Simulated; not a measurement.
## Ba₂H₃NO₆: which input changes reach the field gradients?

Cell: a refined structure from the COD, ions relaxed with PBE at fixed cell.

```cif
data_Ba2H3NO6
_symmetry_space_group_name_H-M 'P-62m'
_symmetry_Int_Tables_number 189
_cell_length_a 6.9069
_cell_length_b 6.9069
_cell_length_c 3.8028
_cell_angle_alpha 90.000
_cell_angle_beta 90.000
_cell_angle_gamma 120.000
loop_
_atom_site_label
_atom_site_type_symbol
_atom_site_symmetry_multiplicity
_atom_site_Wyckoff_symbol
_atom_site_fract_x
_atom_site_fract_y
_atom_site_fract_z
Ba Ba 2 c 0.3333 0.6667 0.0000
H H 3 g 0.3076 0.0000 0.5000
N N 1 a 0.0000 0.0000 0.0000
O7 O 3 f 0.1827 0.1827 0.0000
O10 O 3 g 0.4484 0.0000 0.5000
```

One atom of each set is listed.

Reference run. Computed with an electronic-structure code: DFT, PBE, plane waves and PAW, scalar-relativistic, 420 eV cutoff, Γ-centred 4×4×6 k-points, Fermi–Dirac smearing 0.02 eV.

It gives V_zz (10²¹ V/m²) O7 21.2 (η 0.82), Ba -7.33 (η 0.00), H 4.40 (η 0.00), among others. Each of these runs changes the input as listed (caps on SCF iterations aside):

A. scf.eigensolver.kind: not typed → davidson; kpoints.mp_grid.grid: [4, 4, 6] → [6, 6, 9]
B. scf.eigensolver.kind: not typed → davidson; hamiltonian.xc: pbe → pbesol; scf.convergence.dr2_threshold: not typed → 1e-06

Task: How does each run end, and how far do the gradients move?

Result: 

```json
{"run": "A", "O7 V_zz (η)": "21.2 (0.82)", "Ba V_zz (η)": "-7.33 (0.00)", "H V_zz (η)": "4.40 (0.00)", "largest change of a gradient tensor, all atoms": "0.00", "note": "converged"}
{"run": "B", "O7 V_zz (η)": "20.8 (0.82)", "Ba V_zz (η)": "-7.34 (0.00)", "H V_zz (η)": "4.44 (0.00)", "largest change of a gradient tensor, all atoms": "0.62", "note": "converged; another functional"}
```

Run B moves them most, on O10 (V_zz from 13.29 to 12.67).

Run B changes hamiltonian.xc, scf.convergence.dr2_threshold together, so the table can't tell their shares apart.

On the reference run: Without spin–orbit coupling (the program notes it for Ba) the gradients can shift by some per cent, and by up to a factor of two, as the program warns. The entry's hydrogen positions were far off; the other atoms hardly move on relaxation.

Time and hardware: 3 timed runs behind this (inputs of 12 atoms) took 14 to 46 s of wall time each, on one thread of Intel Xeon 6975P-C (Granite Rapids). Launch command: `dft run input.yaml --threads 1 --pin off --max-ram 2560MiB --backend cpu --events-out ev --progress --plain --runs-dir out`. The hosts were shared, so the times are rough. The program was a development build.
